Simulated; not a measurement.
SiO2:

```
CELL_PARAMETERS angstrom
-2.47729 2.47729 3.65567
2.47729 -2.47729 3.65567
2.47729 2.47729 -3.65567
ATOMIC_POSITIONS crystal
Si 0.75000 0.25000 0.50000
Si 0.00000 0.00000 0.00000
O 0.87500 0.02821 0.65321
O 0.77821 0.12500 0.15321
O 0.97179 0.62500 0.84679
O 0.37500 0.22179 0.34679
```

The cell comes from a database or a generator and needn't be the stable form of this composition.

Base run:

| Property | Result |
| --- | --- |
| Program | unnamed code |
| Functional | PBE |
| Potentials or basis | PseudoDojo standard (PBE files) |
| Cutoff | 1143 eV |
| Density cutoff | 4572 eV |
| k mesh | 8 × 8 × 8 |
| Occupations | fermi-dirac, width 0.05 eV |
| Spin | no spin polarisation |

Its results: band gap on the k mesh 5.96 eV, direct; pressure 4.0 GPa; largest force 0.229 eV/Å.

**Question.** The run is repeated on the same cell with these changes: potentials or basis from PseudoDojo standard (PBE files) to built-in PAW; cutoff from 1143 eV to 420 eV (not typed: the program's choice for these potentials); k mesh from 8 × 8 × 8 to 3 × 3 × 3. What comes out?

**Answer.** Band gap on the k mesh 5.92 eV, direct; pressure 4.4 GPa; largest force 0.271 eV/Å.

Caveats: some runs use coarse meshes; odd divisions of the mesh miss points on the zone boundary, where band edges often lie, so the gap on the mesh can be too wide (some runs).

Wall times with 6 atoms in the input: PBE single point, 0.77 s; PBE band structure, 66 s. They ran on 2 threads of Arm Neoverse V2. Launch command: `dft run input.yaml --threads 2 --pin off --max-ram 5632MiB --backend cpu --events-out ev --progress --plain --runs-dir out`. The times give a sense of scale, and aren't a controlled comparison. The hosts were shared, so the times are rough. The program was a development build.
